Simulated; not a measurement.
## TiMo: the effect of functional

TiMo:

```
CELL_PARAMETERS angstrom
1.57203 -2.32852 0.00000
1.57203 2.32852 0.00000
0.00000 0.00000 4.19327
ATOMIC_POSITIONS crystal
Mo 0.00000 0.00000 0.00000
Ti 0.50000 0.50000 0.50000
```

The cell comes from a database or a generator and needn't be the stable form of this composition.

The cell isn't the ideal one: volume scaled by 0.96.

Alike in all runs:

| Item | Value |
| --- | --- |
| Program | unnamed code |
| Task | single point |
| Potentials or basis | built-in PAW |
| k mesh | 10 × 10 × 6 |
| Occupations | fermi-dirac, width 0.05 eV |
| Spin | no spin polarisation |

```csv
functional,cutoff,pressure (GPa)
LDA,420 eV (not typed: the program's choice for these potentials),-4.6
PBEsol,420 eV (not typed: the program's choice for these potentials),0.6
r2SCAN,500 eV (not typed: the program's choice for these potentials),?
```

**Question.** What does the run with functional r2SCAN give?

**Answer.** Pressure 5.8 GPa.

Caveats: the PAW data sets come from PBE, with cores solved anew for the run's functional, which leaves a small shift of forces and pressure.

Wall time of the runs with 2 atoms in the input: PBEsol single point, 4.3 s; LDA single point, 4.4 s; r2SCAN single point, 8.3 s. They ran on one thread of Intel Xeon at 2.3 GHz. This isn't a like-for-like benchmark. The hosts were shared, and the program was a development build.
